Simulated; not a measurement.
The system is HfTc.

```xyz
2
Lattice="3.2700 0.0000 0.0000 0.0000 3.2700 0.0000 0.0000 0.0000 3.2700" Properties=species:S:1:pos:R:3 pbc="T T T"
Hf    0.0000    0.0000    0.0000
Tc    1.6350    1.6350    1.6350
```

| Quantity | Value |
| --- | --- |
| Program | unnamed code |
| Task | relaxation of cell and atoms |
| Functional | RPBE |
| Potentials or basis | all-electron LAPW, scalar-relativistic |
| Basis error allowed | 0.001 eV/atom |
| k mesh | 8 × 8 × 8 |
| Occupations | fermi-dirac, width 0.05 eV |
| Spin | no spin polarisation |

At the start: volume 17.48 Å³/atom.

Q: How do energy, volume and symmetry change on relaxing?

A: Over 4 steps the energy falls by 2.8 meV/atom and the volume is 17.79 Å³/atom (+1.7 %); space group Pm-3m (No. 221, to 0.05 Å).

The path:
```
step  energy change (eV)  largest force (eV/Å)  volume (Å³)
   1              0.0000                0.0000        34.97
   2             -0.0057                0.0000        35.60
   3             -0.0057                0.0000        35.57
   4             -0.0057                0.0000        35.57
```

Final structure:
```
Hf Tc
1.0
     3.28875    0.00000    0.00000
     0.00000    3.28875    0.00000
     0.00000    0.00000    3.28875
Hf Tc
1 1
Direct
  0.00000 0.00000 0.00000
  0.50000 0.50000 0.50000
```

Time and hardware: the RPBE cell relaxation behind this (2 atoms in its input) took 59 s (wall time) on one thread of Arm Neoverse V2, with a peak memory of 0.36 GiB. Command: `dft run input.yaml --threads 1 --pin off --max-ram 3072MiB --backend cpu --events-out ev --progress --plain --runs-dir out`. The host was shared, and the program was a development build.
